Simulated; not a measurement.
# LaTe: pressure against volume per atom

Periodic Kohn-Sham DFT of a crystal at fixed atoms; pressure and stress are positive in compression; the energy is the free energy less that of spherical unpolarised free atoms; site moments are those in the method's own spheres, positive along +z. The results are calculated, by an electronic-structure code.

Cell of the first row (space group Fm-3m, No. 225):
```
cell vectors (Å)
   0.0000     3.1460     3.1460
   3.1460     0.0000     3.1460
   3.1460     3.1460     0.0000
atoms (fractions of the cell vectors)
La  0.00000  0.00000  0.00000
Te  0.50000  0.50000  0.50000
```

Settings of every row: method frozen-core PAW; functional PBE; relativity scalar; k mesh 10x10x10; filling fermi-dirac; smearing width 0.08 eV; wave cutoff 420 eV; paw set soft_2.

Atom start moment: 0 on all atoms.

Limits: no spin-orbit coupling on heavy atoms.

| row | volume per atom (Å³) | pressure (GPa) |
| --- | --- | --- |
| 1 | 31.137 | 6.225 |
| 2 | 32.445 | ? |
| 3 | 33.107 | 1.829 |
| 4 | 33.769 | 0.641 |
| 5 | 35.094 | -1.382 |

Question: what pressure should row 2 give?

Worked fit of pressure. Take u = (V_r/V)^(2/3) − 1 with V_r = 33.438 Å³ an atom, which is twice the finite (Eulerian) strain; such expansions in the strain, on which the Birch-Murnaghan equation of state is built, carry the rest volume and the bulk modulus. The shown rows have u = 0.04868, 0.00665, -0.00655, -0.03171. Least squares give pressure = 1.2191 + 90.225 × u + 258.93 × u² GPa; a straight line predicts inner rows, each left out in turn, worse (root mean square 0.26 against 0.0035 GPa). The rows lie off it by 0.000, -0.002, 0.002, 0.000. The pressure vanishes at u = -0.0141, or V = 34.16 Å³ an atom, and there the bulk modulus at fixed shape and fractions is B = −V dP/dV = (2/3)(1 + u) dP/du = 54.5 GPa. The withheld row has u = 0.0203, so the fit gives 1.2191 + 90.225 × (0.0203) + 258.93 × (0.0203)² = 3.157 GPa.

The calculation gave 3.152 GPa. The fit lies 0.005 GPa (0.066 % of the column's range) above it; its largest miss of a shown row is 0.002 GPa.

Run times: 5 timed runs behind this (inputs of 2 atoms) needed 6.4 to 17 s of wall time each (median 7.9 s), on one thread (processor not recorded). Launch command: `dft run input.yaml --threads 1 --pin off --max-ram 2048MiB --backend cpu --events-out ev --progress --plain --runs-dir out`. The program was a development build.
